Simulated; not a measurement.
Runs of the program on RbH. The structure is cubic, space group Fm-3m (No. 225). Conventional cell: a = 6.037 Å, b = 6.037 Å, c = 6.037 Å, α = 90.00°, β = 90.00°, γ = 90.00°. Rb (site symmetry m-3m) has 6 H at 3.02 Å as nearest neighbours. Around H (site symmetry m-3m) lie 6 Rb at 3.02 Å.

```tsv
task	potentials or basis	spin	cell	k mesh	cutoff (eV)	gap on the mesh (eV)	pressure (GPa)
band structure	all-electron LAPW, inner shells corrected to Dirac's equation	off	as given	8 × 8 × 8	108	2.73	-0.6
band structure	all-electron LAPW, non-relativistic	off	as given	8 × 8 × 8	108	2.77	(a)
relaxation of cell and atoms	all-electron LAPW, scalar-relativistic	off	relaxed	8 × 8 × 8	-	2.69	0.0
band structure	all-electron LAPW, relativistic spinors	SOC, no magnetisation	as given	6 × 6 × 6	108	2.73	-0.6
band structure	all-electron LAPW, scalar-relativistic	off	as given	8 × 8 × 8	108	2.73	-0.6
```

Alike in all rows: level PBEsol; smearing fermi-dirac 0.05 eV; basis error allowed 0.001 eV/atom.

Task: Estimate the missing entries.

Result: (a) -0.5.

Caveats: relativity is left out, which matters for the heavier elements (some runs).

A k mesh can miss the band edges, and rows without SOC leave out spin-orbit coupling on Rb.

Time and hardware: 5 timed runs behind this (inputs of 2 atoms) took 2.1 to 8.1 s of wall time each (median 2.5 s), on one thread of Intel Xeon 6975P-C (Granite Rapids) or Intel Xeon Platinum 8488C (Sapphire Rapids). The hosts were shared, and the program was a development build.
